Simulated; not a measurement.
# Ga2Pt (Fm-3m): further runs

Runs on Ga2Pt. Level: PBEsol. Tasks: single point.

Everything below comes from runs of the program. Logs are shortened: lines on timing, memory, paths and dates and some standing lists are left out, and cuts for length are marked.

**1. The crystal as given**

It takes space group Fm-3m (No. 225, cubic). Conventional cell: a = 5.911 Å, b = 5.911 Å, c = 5.911 Å, α = 90.00°, β = 90.00°, γ = 90.00°. Around Pt (site symmetry m-3m) lie 8 Ga at 2.56 Å. Ga (site symmetry -43m) has 4 Pt at 2.56 Å as nearest neighbours.

**2. Single point, PBEsol, 16.18 Å³/atom (volume scaled by 0.94)**

input.yaml

```yaml
crystal:
  lattice:
    - [0.0, 2.8951667443, 2.8951667443]
    - [2.8951667443, 0.0, 2.8951667443]
    - [2.8951667443, 2.8951667443, 0.0]
  atoms:
    - { symbol: Pt, position: [0.0, 0.0, 0.0] }
    - { symbol: Ga, position: [0.75, 0.75, 0.75] }
    - { symbol: Ga, position: [0.25, 0.25, 0.25] }
kpoints:
  mp_grid: { grid: [8, 8, 8] }
scf:
  occupations: { method: fermi_dirac, width: 0.05 }
hamiltonian:
  xc: pbesol
  pseudopotentials: { kind: all_electron, lapw: { basis_error: 0.001 } }
output:
  forces: true
  stress: true
  eigenvalues: true
```

Potentials or basis: all-electron LAPW, scalar-relativistic.

Run with:

```console
$ dft run input.yaml --threads 2 --pin off --max-ram 8192MiB --backend cpu --events-out ev --progress --plain --runs-dir out
```

What it wrote:

```text
Warning: RAYON_NUM_THREADS=2 ignored (pool sized by the plan → 2); use --threads N
LAPW: plane waves up to 9.215 Å⁻¹, error target 1.0e-3 eV per atom; small_component_spin mean_spin; Ga in spheres of 1.222 Å, 21 of its electrons in bands, Dirac shells []; Pt in spheres of 1.285 Å, 42 of its electrons in bands, Dirac shells [] (how accurate: hamiltonian.pseudopotentials.lapw.basis_error, Limitations)
Engine: dft, aarch64-unknown-linux-gnu
Pseudopotentials: kind: all_electron
Pseudopotential: Pt, LAPW, valence charge 42, lapw/all_electron/scalar/gaussian/Pt, Koelling and Harmon's equation, gaussian nucleus
Pseudopotential: Ga, LAPW, valence charge 21, lapw/all_electron/scalar/gaussian/Ga, Koelling and Harmon's equation, gaussian nucleus
Functional definition: PBEsol
  exchange = pbesol_x
  correlation = pbesol_c
Crystal: 3 atoms, lattice volume = 48.535 Å³
Basis set: ecut = 323.52664206402505 eV, 645 PW (Γ), exchange–correlation at level 2
Bands: 51, of which v1, the nominal top of the filled ones, is band 42 counted from 1 (41 counted from 0)
Symmetry: 48 space group operations
Space group: Fm-3m (ITA 225), of the structure as read, at distance tolerance 3.6e-5 Å
k-points: 29 of 512
Non-local potential: Pt, projectors of the file, none
Non-local potential: Ga, projectors of the file, none
Initial density: superposition of atomic densities (chi_scale 0.1, normalization cell, long waves kept (reshape's long-wave potential 0.00 eV rms))
Initial wavefunctions: plane waves of lowest kinetic energy (no species holds an atomic orbital)
Functional: x = pbesol(κ = 0.804, μ = 0.12345679012345678), c = pbesol(β = 0.046)
iter 1 solved again at ethr=3.29e-4 eV; its pass at ethr=1.00e-1 eV (dr2=2.77e-1 eV) is discarded
SCF iter   1: F=—  HF=-606540.324311 eV  |F-HF|=—  |Δ(HF+E_count)|=         —  Δρ=3.07e-2  dr2=2.77e-1  ethr=3.29e-4  ⟨swp⟩=2.6  Hψ=9262  notcnv=0
preconditioner: auto → LDOS  [insulator: Δε(μ)=0.139 eV  Ē_g=17.637 eV  σ=0.050 eV  W_gap=0.60  n_scr=14 (ndim 8)  ℏωp=32.0 eV  f_vac=0.084  D(μ)=1.34/eV (n_scr^D=14)  ε∞_Penn≈4.3  β→1.0]
iter 2 solved again at ethr=2.28e-5 eV; its pass at ethr=3.29e-4 eV (dr2=1.91e-2 eV) is discarded
SCF iter   2: F=—  HF=-606540.152520 eV  |F-HF|=—  |Δ(HF+E_count)|=   1.72e-1  Δρ=5.80e-3  dr2=1.91e-2  ethr=2.28e-5  ⟨swp⟩=2.0  Hψ=7499  notcnv=0
SCF iter   3: F=—  HF=-606539.916191 eV  |F-HF|=—  |Δ(HF+E_count)|=   2.36e-1  Δρ=4.40e-3  dr2=4.86e-3  ethr=2.28e-5  ⟨swp⟩=3.0  Hψ=4979  notcnv=0
SCF iter   4: F=—  HF=-606539.863383 eV  |F-HF|=—  |Δ(HF+E_count)|=   5.28e-2  Δρ=2.42e-3  dr2=1.61e-3  ethr=5.79e-6  ⟨swp⟩=3.0  Hψ=4363  notcnv=0
SCF iter   5: F=—  HF=-606539.862896 eV  |F-HF|=—  |Δ(HF+E_count)|=         —  Δρ=5.38e-4  dr2=7.39e-5  ethr=1.91e-6  ⟨swp⟩=2.0  Hψ=4205  notcnv=0
the basis was enlarged: its passes take 99.7 KiB over the memory plan, 2 of 2 planned eigensolver slots
SCF iter   6: F=—  HF=-606539.862736 eV  |F-HF|=—  |Δ(HF+E_count)|=   1.60e-4  Δρ=1.67e-4  dr2=6.75e-6  ethr=8.80e-8  ⟨swp⟩=2.0  Hψ=4205  notcnv=0
SCF iter   7: F=—  HF=-606539.862742 eV  |F-HF|=—  |Δ(HF+E_count)|=   6.08e-6  Δρ=2.61e-5  dr2=1.54e-7  ethr=8.04e-9  ⟨swp⟩=2.6  Hψ=4227  notcnv=0
SCF iter   8: F=-606539.862742 eV  HF=-606539.862742 eV  |F-HF|=2.21e-9  |Δ(HF+E_count)|=   1.28e-7  Δρ=3.80e-6  dr2=2.94e-9  ethr=1.84e-10  ⟨swp⟩=3.0  Hψ=4294  notcnv=0
SCF 1 converged in 8 iterations: F = -606539.862742 eV  dr2 = 2.94e-9
SCF converged after 8 iterations
Free energy (F): -606539.862742 eV
Harris-Foulkes:  -606539.862742 eV  (|F-HF|=2.21e-9)
Internal energy: -606539.852662 eV  (E = F + TS)
E sigma→0 (E₀):  -606539.857702 eV
Entropy (-TS):   -0.010080 eV (-3.360 meV/atom)
Fermi energy:    18.180718 eV
--- Per-component energies (eV) ---
  E_band       = -5046.323283
  E_kinetic    = 676478.484605
  E_xc         = -13595.558105
  E_electrostatic = -1269422.779162  (all electrons and nuclei)
  E_smearing   = -0.010080  (= −TS)
  E_closure    = 0.000000  (closes the sum)
  E_atoms      = -606524.594002  (free atoms, spherical and without spin; not in F)
  Σ components = -606539.862742   (vs F -606539.862742, Δ=0.00e0)
  Basis errors (estimates in eV, not in F): energy 3.6e-4 per atom: plane waves 3.2e-4 (1.8e-4 summed), levels above the bands 3.8e-105, relativity 3.4e-8, radial functions 4.3e-5, core shells 1.1e-6; eigenvalues (radial functions only) 2.4e-6; not estimated: angular momenta, meshes, grids; target (lapw.basis_error) 1.0e-3; muffin-tin radii Ga 1.222 Å, Pt 1.285 Å
--- Forces (eV/Å), atoms counted from 1 ---
  atom   1  Pt    -0.00000000     0.00000000     0.00000000
  atom   2  Ga     0.00000000     0.00000000     0.00000000
  atom   3  Ga    -0.00000000    -0.00000000    -0.00000000
  max |Σ_I F_I| component: 2.31e-18 eV/Å
--- Stress (GPa, compression-positive) ---
       10.513455      -0.000000       0.000000
       -0.000000      10.513455       0.000000
        0.000000       0.000000      10.513455
  P = ⅓ Tr σ = 10.5135 GPa (105.135 kbar)
--- Band table (eV; the first three rows and the last of 29) ---
  k-point 0: bands = ["-285.3299", "-285.3299", "-285.3299", "-285.2937", "-285.2937", "-125.2001", "-125.1997", "-80.7781", "-76.1056", "-76.1056", "-76.1056", "-76.1030", "-76.1030", "-76.1030", "-49.3007", "-49.2737", "-49.2737", "-49.2737", "-49.2529", "-49.2529", "-49.2529", "-35.0063", "-35.0063", "-35.0063", "3.0505", "3.0505", "3.1812", "3.1812", "3.1812", "3.3823", "3.3823", "3.3823", "3.5488", "3.5488", "6.4787", "12.7493", "12.7493", "12.7493", "14.6282", "14.6282", "18.6454", "23.6168", "23.6168", "23.6168", "23.7176", "23.7176", "23.7176", "24.4482", "24.4482", "24.4482", "26.5804"]
  k-point 1: bands = ["-285.3299", "-285.3299", "-285.3299", "-285.2937", "-285.2937", "-125.2001", "-125.1997", "-80.7781", "-76.1055", "-76.1055", "-76.1055", "-76.1031", "-76.1031", "-76.1031", "-49.3007", "-49.2737", "-49.2737", "-49.2737", "-49.2529", "-49.2529", "-49.2529", "-35.0068", "-35.0063", "-35.0063", "3.0698", "3.0698", "3.1746", "3.1885", "3.1885", "3.3752", "3.3752", "3.3829", "3.5287", "3.5287", "6.7125", "12.4655", "12.8486", "12.8486", "14.5794", "14.5794", "18.8867", "20.9042", "22.3097", "22.3097", "23.9303", "24.2275", "24.2275", "25.1916", "25.1916", "25.3498", "28.3882"]
  k-point 2: bands = ["-285.3299", "-285.3299", "-285.3299", "-285.2937", "-285.2937", "-125.2001", "-125.1998", "-80.7781", "-76.1052", "-76.1052", "-76.1052", "-76.1034", "-76.1034", "-76.1033", "-49.3007", "-49.2737", "-49.2737", "-49.2737", "-49.2529", "-49.2529", "-49.2529", "-35.0081", "-35.0065", "-35.0065", "3.1241", "3.1241", "3.1723", "3.2091", "3.2091", "3.3546", "3.3546", "3.3691", "3.4733", "3.4733", "7.3862", "11.8512", "13.0712", "13.0712", "14.5254", "14.5254", "17.4235", "20.5222", "20.9735", "20.9735", "23.2069", "24.0398", "24.0398", "26.1720", "26.7971", "26.7971", "31.7146"]
  k-point 28: bands = ["-285.3299", "-285.3299", "-285.3299", "-285.2937", "-285.2937", "-125.1999", "-125.1999", "-80.7781", "-76.1059", "-76.1058", "-76.1043", "-76.1043", "-76.1027", "-76.1027", "-49.3007", "-49.2737", "-49.2737", "-49.2737", "-49.2529", "-49.2529", "-49.2529", "-35.0088", "-35.0088", "-35.0075", "3.1654", "3.1664", "3.1664", "3.2177", "3.2927", "3.2927", "3.3090", "3.3714", "3.4152", "3.4152", "11.0123", "11.0123", "12.4620", "12.7385", "14.4251", "14.9458", "15.1508", "15.1508", "17.1619", "23.4280", "23.4280", "25.6597", "25.7292", "28.0604", "30.9167", "31.9314", "31.9314"]
```

It took 11 s on 2 threads of Arm Neoverse V2, shared host; peak memory 0.46 GiB.

Results:

```
Free energy            : -606539.8627 eV
Pressure               : 10.5 GPa
Band gap on the k mesh : none (metal or under the smearing width)
```

**3. Single point, PBEsol, 16.52 Å³/atom (volume scaled by 0.96)**

input.yaml, as its differences from that of step 2:

```diff
@@ -2,5 +2,5 @@
   lattice:
-    - [0.0, 2.8951667443, 2.8951667443]
-    - [2.8951667443, 0.0, 2.8951667443]
-    - [2.8951667443, 2.8951667443, 0.0]
+    - [0.0, 2.9155559143, 2.9155559143]
+    - [2.9155559143, 0.0, 2.9155559143]
+    - [2.9155559143, 2.9155559143, 0.0]
   atoms:
```

Potentials or basis: all-electron LAPW, scalar-relativistic.

Run with:

```console
$ dft run input.yaml --threads 2 --pin off --max-ram 8192MiB --backend cpu --events-out ev --progress --plain --runs-dir out
```

Wall time 9.8 s (2 threads of Arm Neoverse V2, shared host); peak memory 0.45 GiB.

The run converged. Its results:

```
Free energy            : -606539.9184 eV
Pressure               : 6.8 GPa
Band gap on the k mesh : none (metal or under the smearing width)
```

**4. Single point, PBEsol, 16.87 Å³/atom (volume scaled by 0.98)**

input.yaml, as its differences from that of step 3:

```diff
@@ -2,5 +2,5 @@
   lattice:
-    - [0.0, 2.9155559143, 2.9155559143]
-    - [2.9155559143, 0.0, 2.9155559143]
-    - [2.9155559143, 2.9155559143, 0.0]
+    - [0.0, 2.9356638319, 2.9356638319]
+    - [2.9356638319, 0.0, 2.9356638319]
+    - [2.9356638319, 2.9356638319, 0.0]
   atoms:
```

Run with:

```console
$ dft run input.yaml --threads 2 --pin off --max-ram 8192MiB --backend cpu --events-out ev --progress --plain --runs-dir out
```

Wall time 9.8 s (2 threads of Arm Neoverse V2, shared host); peak memory 0.45 GiB.

It converged, with:

| Property | Result |
| --- | --- |
| Free energy | -606539.9516 eV |
| Pressure | 3.6 GPa |
| Band gap on the k mesh | none (metal or under the smearing width) |

**5. Single point, PBEsol, 17.21 Å³/atom**

input.yaml, as its differences from that of step 4:

```diff
@@ -2,5 +2,5 @@
   lattice:
-    - [0.0, 2.9356638319, 2.9356638319]
-    - [2.9356638319, 0.0, 2.9356638319]
-    - [2.9356638319, 2.9356638319, 0.0]
+    - [0.0, 2.9555, 2.9555]
+    - [2.9555, 0.0, 2.9555]
+    - [2.9555, 2.9555, 0.0]
   atoms:
```

Run with:

```console
$ dft run input.yaml --threads 2 --pin off --max-ram 8192MiB --backend cpu --events-out ev --progress --plain --runs-dir out
```

It took 9.9 s on 2 threads of Arm Neoverse V2, shared host; peak memory 0.45 GiB.

The run converged. Its results:

| Item | Value |
| --- | --- |
| Free energy | -606539.9652 eV |
| Pressure | 0.7 GPa |
| Band gap on the k mesh | none (metal or under the smearing width) |

**6. Single point, PBEsol, 17.56 Å³/atom (volume scaled by 1.02)**

input.yaml, as its differences from that of step 5:

```diff
@@ -2,5 +2,5 @@
   lattice:
-    - [0.0, 2.9555, 2.9555]
-    - [2.9555, 0.0, 2.9555]
-    - [2.9555, 2.9555, 0.0]
+    - [0.0, 2.9750734181, 2.9750734181]
+    - [2.9750734181, 0.0, 2.9750734181]
+    - [2.9750734181, 2.9750734181, 0.0]
   atoms:
```

Potentials or basis: all-electron LAPW, scalar-relativistic.

Run with:

```console
$ dft run input.yaml --threads 2 --pin off --max-ram 8192MiB --backend cpu --events-out ev --progress --plain --runs-dir out
```

Wall time 9.9 s (2 threads of Arm Neoverse V2, shared host); peak memory 0.45 GiB.

It converged, with:

```yaml
Free_energy: -606539.9613 eV
Pressure: -1.8 GPa
Band_gap_on_the_k_mesh: none (metal or under the smearing width)
```

**7. Single point, PBEsol, 17.90 Å³/atom (volume scaled by 1.04)**

input.yaml, as its differences from that of step 6:

```diff
@@ -2,5 +2,5 @@
   lattice:
-    - [0.0, 2.9750734181, 2.9750734181]
-    - [2.9750734181, 0.0, 2.9750734181]
-    - [2.9750734181, 2.9750734181, 0.0]
+    - [0.0, 2.994392618, 2.994392618]
+    - [2.994392618, 0.0, 2.994392618]
+    - [2.994392618, 2.994392618, 0.0]
   atoms:
```

Run with:

```console
$ dft run input.yaml --threads 2 --pin off --max-ram 8192MiB --backend cpu --events-out ev --progress --plain --runs-dir out
```

Run time: 10 s. Hardware: 2 threads of Arm Neoverse V2, shared host; peak memory 0.45 GiB.

Results (log left out):

```yaml
Free_energy: -606539.9423 eV
Pressure: -4.0 GPa
Band_gap_on_the_k_mesh: none (metal or under the smearing width)
```

**8. Single point, PBEsol, 18.24 Å³/atom (volume scaled by 1.06)**

input.yaml, as its differences from that of step 7:

```diff
@@ -2,5 +2,5 @@
   lattice:
-    - [0.0, 2.994392618, 2.994392618]
-    - [2.994392618, 0.0, 2.994392618]
-    - [2.994392618, 2.994392618, 0.0]
+    - [0.0, 3.0134656967, 3.0134656967]
+    - [3.0134656967, 0.0, 3.0134656967]
+    - [3.0134656967, 3.0134656967, 0.0]
   atoms:
```

Run with:

```console
$ dft run input.yaml --threads 2 --pin off --max-ram 8192MiB --backend cpu --events-out ev --progress --plain --runs-dir out
```

It took 10 s on 2 threads of Arm Neoverse V2, shared host; peak memory 0.45 GiB.

It converged, with:

```
Free energy            : -606539.9100 eV
Pressure               : -6.0 GPa
Band gap on the k mesh : none (metal or under the smearing width)
```
